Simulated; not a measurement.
BiClO:

```
CELL_PARAMETERS angstrom
3.88551 0.00000 0.00000
0.00000 3.88551 0.00000
0.00000 0.00000 7.34890
ATOMIC_POSITIONS crystal
Bi 0.00000 0.50000 0.67096
Bi 0.50000 0.00000 0.32904
Cl 0.50000 0.00000 0.85280
Cl 0.00000 0.50000 0.14720
O 0.50000 0.50000 0.50000
O 0.00000 0.00000 0.50000
```

Program: an electronic-structure code. Alike in all runs: task band structure; potentials or basis built-in PAW; no spin polarisation; cell as given; k mesh 7 × 7 × 4; smearing fermi-dirac 0.05 eV.

Order these runs on this cell by their pressure, lowest first.
A. level LDA; cutoff (eV) 420
B. level r2SCAN; cutoff (eV) 500
C. level PBEsol; cutoff (eV) 420

A (-3.1 GPa), C (-0.2 GPa), B (1.3 GPa).

Caveats: the PAW data sets come from PBE, with cores solved anew for the run's functional, which leaves a small shift of forces and pressure.

Runs at the PBE level aren't shown here.

Time and hardware: 3 timed runs behind this (inputs of 6 atoms) needed 13 to 24 s of wall time each, on 2 threads of Arm Neoverse V2. The hosts were shared, and the program was a development build.
